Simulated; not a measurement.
# Hg: equation of state

Aim: scale the cell of Hg up and down at fixed shape and fractional positions, and get the equilibrium volume and bulk modulus with LAPW, PAW and all-electron datasets made for the crystal.

Method: DFT r²SCAN, scalar-relativistic.

2 further runs of the same task are left out: 1 that didn't finish, 1 set aside as unsound or not needed.

### Step 1. Starting point

It takes space group I4/mmm (No. 139, tetragonal). The conventional cell has a = 4.139 Å, b = 4.139 Å, c = 3.605 Å, α = 90.00°, β = 90.00°, γ = 90.00°. Hg (site symmetry 4/mmm) is surrounded by 10 Hg at 3.44 to 3.60 Å.

As a file:

```xyz
1
Lattice="-2.0697 2.0697 1.8023 2.0697 -2.0697 1.8023 2.0697 2.0697 -1.8023" Properties=species:S:1:pos:R:3 pbc="T T T"
Hg    0.0000    0.0000    0.0000
```

Structure from a Materials Project entry, not relaxed further.

### Step 2. Volume × 0.95, LAPW

Input file input.yaml:

```yaml
crystal:
  lattice:
    - [-2.0346086456, 2.0346086456, 1.7717053519]
    - [2.0346086456, -2.0346086456, 1.7717053519]
    - [2.0346086456, 2.0346086456, -1.7717053519]
  atoms:
    - { symbol: Hg, position: [0.0, 0.0, 0.0] }
kpoints:
  mp_grid: { grid: [13, 13, 13] }
scf:
  occupations: { method: fermi_dirac, width: 0.08 }
hamiltonian:
  xc: r2scan
  pseudopotentials: { kind: all_electron, lapw: { basis_error: 0.0005 } }
output:
  forces: true
  stress: true
  eigenvalues: true
```

Started as:

```console
dft run input.yaml --threads 1 --pin off --max-ram 2048MiB --backend cpu --events-out ev --progress --plain --runs-dir out
```

The program printed (excerpt; [...] marks lines left out):

```text
LAPW: plane waves up to 6.957 Å⁻¹, error target 5.0e-4 eV per atom; small_component_spin mean_spin; Hg in spheres of 1.690 Å, 34 of its electrons in bands, Dirac shells []
[...]
Pseudopotentials: kind: all_electron
Pseudopotential: Hg, LAPW, valence charge 34, Koelling and Harmon's equation, gaussian nucleus
Functional definition: r2SCAN
[...]
Crystal: 1 atoms, lattice volume = 29.337 Å³
Basis set: ecut = 184.3870748810658 eV, 167 PW (Γ), exchange–correlation at level 3
Bands: 21, of which v1, the nominal top of the filled ones, is band 17 counted from 1 (16 counted from 0)
Symmetry: 16 space group operations
Space group: I4/mmm (ITA 139), of the structure as read, at distance tolerance 3.1e-5 Å
k-points: 196 of 2197
[...]
SCF iter   1: F=—  HF=-533892.675951 eV  |F-HF|=—  |Δ(HF+E_count)|=         —  Δρ=2.55e-3  dr2=1.43e-3  dr2_τ=3.97e-1  ethr=4.14e-6  ⟨swp⟩=4.0  Hψ=28532  notcnv=0
[...]
the basis was enlarged: its passes take 324.9 KiB over the memory plan, 1 of 1 planned eigensolver slots
[...]
SCF iter   6: F=-533892.678466 eV  HF=-533892.678466 eV  |F-HF|=3.43e-8  |Δ(HF+E_count)|=   1.73e-5  Δρ=4.96e-6  dr2=4.46e-9  dr2_τ=5.44e-9  ethr=1.29e-9  ⟨swp⟩=3.0  Hψ=13390  notcnv=0
[...]
SCF converged after 6 iterations
Free energy (F): -533892.678466 eV
[...]
E sigma→0 (E₀):  -533892.676787 eV
Entropy (-TS):   -0.003359 eV (-3.359 meV/atom)
Fermi energy:    13.349728 eV
[...]
--- Forces (eV/Å), atoms counted from 1 ---
  atom   1  Hg     0.00000000    -0.00000000    -0.00000000
[...]
--- Stress (GPa, compression-positive) ---
       -1.199593       0.000000      -0.000000
        0.000000      -1.199593      -0.000000
       -0.000000      -0.000000      -0.885192
  P = ⅓ Tr σ = -1.0948 GPa (-10.948 kbar)
--- Band table (eV; the first three rows and the last of 196) ---
  k-point 0: bands = ["-103.3528", "-80.0147", "-80.0145", "-80.0144", "-80.0144", "-80.0142", "-80.0142", "-80.0142", "-51.1810", "-51.1810", "-51.1804", "5.7544", "6.3351", "6.6166", "6.6166", "6.8635", "7.1776", "25.8112", "25.8112", "28.5447", "28.6344"]
[...]
```

Wall time 19 s (1 thread of Arm Neoverse V2, shared host).

Read from it: pressure -1.09 GPa; no gap.

### Step 3. Volume × 0.95, PAW

input.yaml, as its differences from that of step 2:

```diff
@@ -13,3 +13,3 @@
   xc: r2scan
-  pseudopotentials: { kind: all_electron, lapw: { basis_error: 0.0005 } }
+  pseudopotentials: { kind: paw }
 output:
@@ -18 +18,2 @@
   eigenvalues: true
+  efg: { contact_densities: true }
```

Started as:

```console
dft run input.yaml --threads 1 --pin off --max-ram 2048MiB --backend cpu --events-out ev --progress --plain --runs-dir out
```

The program printed (excerpt; [...] marks lines left out):

```text
Hg: output.efg is read without spin–orbit coupling, which moves field gradients at and beside such atoms by some per cent and up to a factor of two; PAW files take it under magnetization.noncollinear and magnetization.spin_orbit
[...]
Pseudopotentials: kind: paw
Pseudopotential: Hg, paw, valence charge 20, recommended cutoff 500 eV (meta_gga)
[... 1 set-up line as earlier in the session ...]
[...]
Crystal: 1 atoms, lattice volume = 29.337 Å³
Basis set: ecut = 500 eV, 719 PW (Γ), exchange–correlation on 100×100×100 points (64 copies of the dense FFT grid, shifted against one another)
Bands: 14, of which v1, the nominal top of the filled ones, is band 10 counted from 1 (9 counted from 0)
[... 2 set-up lines as earlier in the session ...]
k-points: 196 of 2197
[...]
SCF converged after 6 iterations
Free energy (F): -13827.815169 eV
[...]
E sigma→0 (E₀):  -13827.813486 eV
Entropy (-TS):   -0.003365 eV (-3.365 meV/atom)
Fermi energy:    10.822218 eV
[...]
--- Forces (eV/Å), atoms counted from 1 ---
  atom   1  Hg    -0.00000000     0.00000000    -0.00000000
[...]
--- Stress (GPa, compression-positive) ---
       -1.214152       0.000000       0.000000
        0.000000      -1.214152       0.000000
        0.000000      -0.000000      -0.902081
  P = ⅓ Tr σ = -1.1101 GPa (-11.101 kbar)
--- PAW observables at the nuclei: V_zz in 10²¹ V/m², potentials from the cell's mean, atoms counted from 1 ---
  atom   1  Hg V_zz =    -0.384795   η = 0.0000   by run symmetry: allowed
            electrostatic potential = -16791.849644 V   contact ρ = 14123661.471879 e/Å³
--- Band table (eV; the first three rows and the last of 196) ---
  k-point 0: bands = ["-105.8976", "-53.7218", "-53.7218", "-53.7213", "3.2271", "3.8071", "4.0886", "4.0886", "4.3353", "4.6495", "23.2866", "23.2866", "26.0259", "26.1092"]
[...]
```

Run time: 9.1 s. Hardware: 1 thread of Arm Neoverse V2, shared host.

In short: pressure -1.11 GPa; no gap; Vzz Hg -0.38 (η = 0.00) (10²¹ V/m²).

### Step 4. Volume × 0.95, crystal datasets

input.yaml, as its differences from that of step 3:

```diff
@@ -13,3 +13,3 @@
   xc: r2scan
-  pseudopotentials: { kind: paw }
+  pseudopotentials: { kind: all_electron, datasets: crystal }
 output:
```

Started as:

```console
dft run input.yaml --threads 1 --pin off --max-ram 2048MiB --backend cpu --events-out ev --progress --plain --runs-dir out
```

The program printed (excerpt; [...] marks lines left out):

```text
[...]
Hg: output.efg is read without spin–orbit coupling, which moves field gradients at and beside such atoms by some per cent and up to a factor of two; PAW files take it under magnetization.noncollinear and magnetization.spin_orbit
[...]
[... 1 set-up line as earlier in the session ...]
Pseudopotential: Hg, paw, valence charge 20, recommended cutoff 260 eV (normal), Koelling and Harmon's equation, gaussian nucleus
[... 1 set-up line as earlier in the session ...]
[...]
Crystal: 1 atoms, lattice volume = 29.337 Å³
Basis set: ecut = 260 eV, 273 PW (Γ), exchange–correlation on 72×72×72 points (27 copies of the dense FFT grid, shifted against one another)
Bands: 14, of which v1, the nominal top of the filled ones, is band 10 counted from 1 (9 counted from 0)
[... 2 set-up lines as earlier in the session ...]
k-points: 196 of 2197
[...]
In the spheres:  the bands' charges fall short by 4.1e-6 e at most (sound up to 1e-3)
Fermi energy:    13.349863 eV
[...]
  The terms above E_closure are by the made datasets' own strengths, without shells solved beside the bands.
--- Forces (eV/Å), atoms counted from 1 ---
  atom   1  Hg     0.00000000     0.00000000    -0.00000000
[...]
--- Stress (GPa, compression-positive) ---
       -1.199214       0.000000      -0.000000
        0.000000      -1.199214      -0.000000
       -0.000000      -0.000000      -0.884314
  P = ⅓ Tr σ = -1.0942 GPa (-10.942 kbar)
--- PAW observables at the nuclei: V_zz in 10²¹ V/m², potentials from the cell's mean, atoms counted from 1 ---
  atom   1  Hg V_zz =    -0.376627   η = 0.0000   by run symmetry: allowed
            electrostatic potential = -16791.755144 V   contact ρ = 14091241.930276 e/Å³
--- Band table (eV; the first three rows and the last of 196) ---
  k-point 0: bands = ["-103.3529", "-51.1811", "-51.1811", "-51.1805", "5.7546", "6.3351", "6.6166", "6.6166", "6.8635", "7.1777", "25.8114", "25.8114"]
[...]
```

Wall time 21 s (1 thread of Arm Neoverse V2, shared host).

This run gives: pressure -1.09 GPa; no gap; Vzz Hg -0.38 (η = 0.00) (10²¹ V/m²).

### Step 5. Volume × 0.975, LAPW

Input file input.yaml:

```yaml
crystal:
  lattice:
    - [-2.0523017827, 2.0523017827, 1.7871122587]
    - [2.0523017827, -2.0523017827, 1.7871122587]
    - [2.0523017827, 2.0523017827, -1.7871122587]
  atoms:
    - { symbol: Hg, position: [0.0, 0.0, 0.0] }
kpoints:
  mp_grid: { grid: [13, 13, 13] }
scf:
  occupations: { method: fermi_dirac, width: 0.08 }
hamiltonian:
  xc: r2scan
  pseudopotentials: { kind: all_electron, lapw: { basis_error: 0.0005 } }
output:
  forces: true
  stress: true
  eigenvalues: true
```

Started as:

```console
dft run input.yaml --threads 1 --pin off --max-ram 2048MiB --backend cpu --events-out ev --progress --plain --runs-dir out
```

The program printed (excerpt; [...] marks lines left out):

```text
LAPW: plane waves up to 6.886 Å⁻¹, error target 5.0e-4 eV per atom; small_component_spin mean_spin; Hg in spheres of 1.704 Å, 34 of its electrons in bands, Dirac shells []
[...]
[... 3 set-up lines as earlier in the session ...]
[...]
Crystal: 1 atoms, lattice volume = 30.109 Å³
Basis set: ecut = 180.63488562055957 eV, 167 PW (Γ), exchange–correlation at level 3
Bands: 21, of which v1, the nominal top of the filled ones, is band 17 counted from 1 (16 counted from 0)
[... 2 set-up lines as earlier in the session ...]
k-points: 196 of 2197
[...]
SCF iter   1: F=—  HF=-533892.670177 eV  |F-HF|=—  |Δ(HF+E_count)|=         —  Δρ=2.31e-3  dr2=1.22e-3  dr2_τ=3.77e-1  ethr=3.52e-6  ⟨swp⟩=4.0  Hψ=28634  notcnv=0
[...]
the basis was enlarged: its passes take 323.5 KiB over the memory plan, 1 of 1 planned eigensolver slots
[...]
SCF iter   6: F=-533892.672738 eV  HF=-533892.672738 eV  |F-HF|=3.15e-8  |Δ(HF+E_count)|=   1.78e-5  Δρ=4.80e-6  dr2=4.45e-9  dr2_τ=7.69e-9  ethr=1.10e-9  ⟨swp⟩=3.0  Hψ=13384  notcnv=0
[...]
SCF converged after 6 iterations
Free energy (F): -533892.672738 eV
[...]
E sigma→0 (E₀):  -533892.671248 eV
Entropy (-TS):   -0.002981 eV (-2.981 meV/atom)
Fermi energy:    12.887955 eV
[...]
--- Forces (eV/Å), atoms counted from 1 ---
  atom   1  Hg     0.00000000     0.00000000    -0.00000000
[...]
--- Stress (GPa, compression-positive) ---
       -1.375598      -0.000000      -0.000000
       -0.000000      -1.375598       0.000000
       -0.000000       0.000000      -1.072965
  P = ⅓ Tr σ = -1.2747 GPa (-12.747 kbar)
--- Band table (eV; the first three rows and the last of 196) ---
[... band rows left out ...]
[...]
```

Run time: 19 s. Hardware: 1 thread of Arm Neoverse V2, shared host.

Read from it: pressure -1.27 GPa; no gap.

### Step 6. Volume × 0.975, PAW

input.yaml, as its differences from that of step 5:

```diff
@@ -13,3 +13,3 @@
   xc: r2scan
-  pseudopotentials: { kind: all_electron, lapw: { basis_error: 0.0005 } }
+  pseudopotentials: { kind: paw }
 output:
@@ -18 +18,6 @@
   eigenvalues: true
+  efg: { contact_densities: true }
+  write_density: true
+  write_potential: true
+  elf: true
+  volumetric_format: npy
```

Started as:

```console
dft run input.yaml --threads 1 --pin off --max-ram 2048MiB --backend cpu --events-out ev --progress --plain --runs-dir out
```

The program printed (excerpt; [...] marks lines left out):

```text
Hg: output.efg is read without spin–orbit coupling, which moves field gradients at and beside such atoms by some per cent and up to a factor of two; PAW files take it under magnetization.noncollinear and magnetization.spin_orbit
[...]
[... 3 set-up lines as earlier in the session ...]
[...]
Crystal: 1 atoms, lattice volume = 30.109 Å³
Basis set: ecut = 500 eV, 767 PW (Γ), exchange–correlation on 100×100×100 points (64 copies of the dense FFT grid, shifted against one another)
Bands: 14, of which v1, the nominal top of the filled ones, is band 10 counted from 1 (9 counted from 0)
[... 2 set-up lines as earlier in the session ...]
k-points: 196 of 2197
[...]
SCF converged after 6 iterations
Free energy (F): -13827.809377 eV
[...]
E sigma→0 (E₀):  -13827.807882 eV
Entropy (-TS):   -0.002990 eV (-2.990 meV/atom)
Fermi energy:    10.424762 eV
[...]
--- Forces (eV/Å), atoms counted from 1 ---
  atom   1  Hg     0.00000000    -0.00000000    -0.00000000
[...]
--- Stress (GPa, compression-positive) ---
       -1.388266      -0.000000      -0.000000
       -0.000000      -1.388266       0.000000
       -0.000000       0.000000      -1.088163
  P = ⅓ Tr σ = -1.2882 GPa (-12.882 kbar)
--- PAW observables at the nuclei: V_zz in 10²¹ V/m², potentials from the cell's mean, atoms counted from 1 ---
  atom   1  Hg V_zz =    -0.253852   η = 0.0000   by run symmetry: allowed
            electrostatic potential = -16791.419995 V   contact ρ = 14123673.330189 e/Å³
--- Band table (eV; the first three rows and the last of 196) ---
  k-point 0: bands = ["-106.2607", "-54.0860", "-54.0860", "-54.0856", "2.9894", "3.4700", "3.7358", "3.7358", "3.9700", "4.2664", "22.6880", "22.6880", "25.2628", "25.5401"]
[...]
```

Run time: 12 s. Hardware: 1 thread of Arm Neoverse V2, shared host.

In short: pressure -1.29 GPa; no gap; Vzz Hg -0.25 (η = 0.00) (10²¹ V/m²).

### Step 7. Volume × 1.025, LAPW

Input file input.yaml:

```yaml
crystal:
  lattice:
    - [-2.0868006931, 2.0868006931, 1.8171533697]
    - [2.0868006931, -2.0868006931, 1.8171533697]
    - [2.0868006931, 2.0868006931, -1.8171533697]
  atoms:
    - { symbol: Hg, position: [0.0, 0.0, 0.0] }
kpoints:
  mp_grid: { grid: [13, 13, 13] }
scf:
  occupations: { method: fermi_dirac, width: 0.08 }
hamiltonian:
  xc: r2scan
  pseudopotentials: { kind: all_electron, lapw: { basis_error: 0.0005 } }
output:
  forces: true
  stress: true
  eigenvalues: true
```

Started as:

```console
dft run input.yaml --threads 1 --pin off --max-ram 2048MiB --backend cpu --events-out ev --progress --plain --runs-dir out
```

The program printed (excerpt; [...] marks lines left out):

```text
LAPW: plane waves up to 6.750 Å⁻¹, error target 5.0e-4 eV per atom; small_component_spin mean_spin; Hg in spheres of 1.733 Å, 34 of its electrons in bands, Dirac shells []
[...]
[... 3 set-up lines as earlier in the session ...]
[...]
Crystal: 1 atoms, lattice volume = 31.653 Å³
Basis set: ecut = 173.58438066414814 eV, 167 PW (Γ), exchange–correlation at level 3
Bands: 21, of which v1, the nominal top of the filled ones, is band 17 counted from 1 (16 counted from 0)
[... 1 set-up line as earlier in the session ...]
Space group: I4/mmm (ITA 139), of the structure as read, at distance tolerance 3.2e-5 Å
k-points: 196 of 2197
[...]
SCF iter   1: F=—  HF=-533892.656344 eV  |F-HF|=—  |Δ(HF+E_count)|=         —  Δρ=1.94e-3  dr2=9.23e-4  dr2_τ=3.44e-1  ethr=2.66e-6  ⟨swp⟩=4.1  Hψ=28810  notcnv=0
[...]
the basis was enlarged: its passes take 322.1 KiB over the memory plan, 1 of 1 planned eigensolver slots
[...]
SCF iter   6: F=-533892.658937 eV  HF=-533892.658937 eV  |F-HF|=2.64e-8  |Δ(HF+E_count)|=   1.81e-5  Δρ=4.84e-6  dr2=5.43e-9  dr2_τ=1.62e-9  ethr=9.25e-10  ⟨swp⟩=3.0  Hψ=13310  notcnv=0
[...]
SCF converged after 6 iterations
Free energy (F): -533892.658937 eV
[...]
E sigma→0 (E₀):  -533892.657816 eV
Entropy (-TS):   -0.002241 eV (-2.241 meV/atom)
Fermi energy:    12.069703 eV
[...]
--- Forces (eV/Å), atoms counted from 1 ---
  atom   1  Hg    -0.00000000     0.00000000     0.00000000
[...]
--- Stress (GPa, compression-positive) ---
       -1.680362      -0.000000      -0.000000
       -0.000000      -1.680362       0.000000
       -0.000000       0.000000      -1.371933
  P = ⅓ Tr σ = -1.5776 GPa (-15.776 kbar)
--- Band table (eV; the first three rows and the last of 196) ---
[... band rows left out ...]
[...]
```

Wall time 19 s (1 thread of Arm Neoverse V2, shared host).

This run gives: pressure -1.58 GPa; no gap.

### Step 8. Volume × 1.025, PAW

input.yaml, as its differences from that of step 7:

```diff
@@ -13,3 +13,3 @@
   xc: r2scan
-  pseudopotentials: { kind: all_electron, lapw: { basis_error: 0.0005 } }
+  pseudopotentials: { kind: paw }
 output:
@@ -18 +18,6 @@
   eigenvalues: true
+  efg: { contact_densities: true }
+  write_density: true
+  write_potential: true
+  elf: true
+  volumetric_format: npy
```

Started as:

```console
dft run input.yaml --threads 1 --pin off --max-ram 2048MiB --backend cpu --events-out ev --progress --plain --runs-dir out
```

The program printed (excerpt; [...] marks lines left out):

```text
Hg: output.efg is read without spin–orbit coupling, which moves field gradients at and beside such atoms by some per cent and up to a factor of two; PAW files take it under magnetization.noncollinear and magnetization.spin_orbit
[...]
[... 3 set-up lines as earlier in the session ...]
[...]
Crystal: 1 atoms, lattice volume = 31.653 Å³
Basis set: ecut = 500 eV, 823 PW (Γ), exchange–correlation on 108×108×108 points (64 copies of the dense FFT grid, shifted against one another)
Bands: 14, of which v1, the nominal top of the filled ones, is band 10 counted from 1 (9 counted from 0)
[... 2 set-up lines as earlier in the session ...]
k-points: 196 of 2197
[...]
SCF converged after 6 iterations
Free energy (F): -13827.795472 eV
[...]
E sigma→0 (E₀):  -13827.794350 eV
Entropy (-TS):   -0.002244 eV (-2.244 meV/atom)
Fermi energy:    9.725819 eV
[...]
--- Forces (eV/Å), atoms counted from 1 ---
  atom   1  Hg     0.00000000    -0.00000000    -0.00000000
[...]
--- Stress (GPa, compression-positive) ---
       -1.689893      -0.000000      -0.000000
       -0.000000      -1.689893       0.000000
       -0.000000       0.000000      -1.382325
  P = ⅓ Tr σ = -1.5874 GPa (-15.874 kbar)
--- PAW observables at the nuclei: V_zz in 10²¹ V/m², potentials from the cell's mean, atoms counted from 1 ---
  atom   1  Hg V_zz =    -0.167712   η = 0.0000   by run symmetry: allowed
            electrostatic potential = -16790.621716 V   contact ρ = 14123691.447816 e/Å³
--- Band table (eV; the first three rows and the last of 196) ---
  k-point 0: bands = ["-106.9369", "-54.7641", "-54.7641", "-54.7637", "2.5485", "2.8406", "3.0784", "3.0784", "3.2903", "3.5547", "21.5575", "21.5575", "23.8528", "24.4950"]
[...]
```

Run time: 12 s. Hardware: 1 thread of Arm Neoverse V2, shared host.

This run gives: pressure -1.59 GPa; no gap; Vzz Hg -0.17 (η = 0.00) (10²¹ V/m²).

### Step 9. Volume × 1.05, LAPW

Input file input.yaml:

```yaml
crystal:
  lattice:
    - [-2.1036304577, 2.1036304577, 1.8318084652]
    - [2.1036304577, -2.1036304577, 1.8318084652]
    - [2.1036304577, 2.1036304577, -1.8318084652]
  atoms:
    - { symbol: Hg, position: [0.0, 0.0, 0.0] }
kpoints:
  mp_grid: { grid: [13, 13, 13] }
scf:
  occupations: { method: fermi_dirac, width: 0.08 }
hamiltonian:
  xc: r2scan
  pseudopotentials: { kind: all_electron, lapw: { basis_error: 0.0005 } }
output:
  forces: true
  stress: true
  eigenvalues: true
```

Started as:

```console
dft run input.yaml --threads 1 --pin off --max-ram 2048MiB --backend cpu --events-out ev --progress --plain --runs-dir out
```

The program printed (excerpt; [...] marks lines left out):

```text
LAPW: plane waves up to 6.685 Å⁻¹, error target 5.0e-4 eV per atom; small_component_spin mean_spin; Hg in spheres of 1.747 Å, 34 of its electrons in bands, Dirac shells []
[...]
[... 3 set-up lines as earlier in the session ...]
[...]
Crystal: 1 atoms, lattice volume = 32.425 Å³
Basis set: ecut = 170.28258358160429 eV, 167 PW (Γ), exchange–correlation at level 3
Bands: 21, of which v1, the nominal top of the filled ones, is band 17 counted from 1 (16 counted from 0)
[... 2 set-up lines as earlier in the session ...]
k-points: 196 of 2197
[...]
SCF iter   1: F=—  HF=-533892.648509 eV  |F-HF|=—  |Δ(HF+E_count)|=         —  Δρ=1.78e-3  dr2=8.01e-4  dr2_τ=3.29e-1  ethr=2.31e-6  ⟨swp⟩=4.1  Hψ=28893  notcnv=0
[...]
the basis was enlarged: its passes take 322.1 KiB over the memory plan, 1 of 1 planned eigensolver slots
[...]
SCF iter   6: F=-533892.651071 eV  HF=-533892.651071 eV  |F-HF|=2.40e-8  |Δ(HF+E_count)|=   1.78e-5  Δρ=5.51e-6  dr2=8.36e-9  dr2_τ=2.78e-8  ethr=1.01e-9  ⟨swp⟩=3.0  Hψ=13190  notcnv=0
[...]
SCF converged after 6 iterations
Free energy (F): -533892.651071 eV
[...]
E sigma→0 (E₀):  -533892.649934 eV
Entropy (-TS):   -0.002275 eV (-2.275 meV/atom)
Fermi energy:    11.692280 eV
[...]
--- Forces (eV/Å), atoms counted from 1 ---
  atom   1  Hg     0.00000000    -0.00000000    -0.00000000
[...]
--- Stress (GPa, compression-positive) ---
       -1.761511      -0.000000      -0.000000
       -0.000000      -1.761511       0.000000
       -0.000000       0.000000      -1.498703
  P = ⅓ Tr σ = -1.6739 GPa (-16.739 kbar)
--- Band table (eV; the first three rows and the last of 196) ---
[... band rows left out ...]
[...]
```

It took 18 s on 1 thread of Arm Neoverse V2, shared host.

Result: pressure -1.67 GPa; no gap.

(Continued in part 2 of 2.)
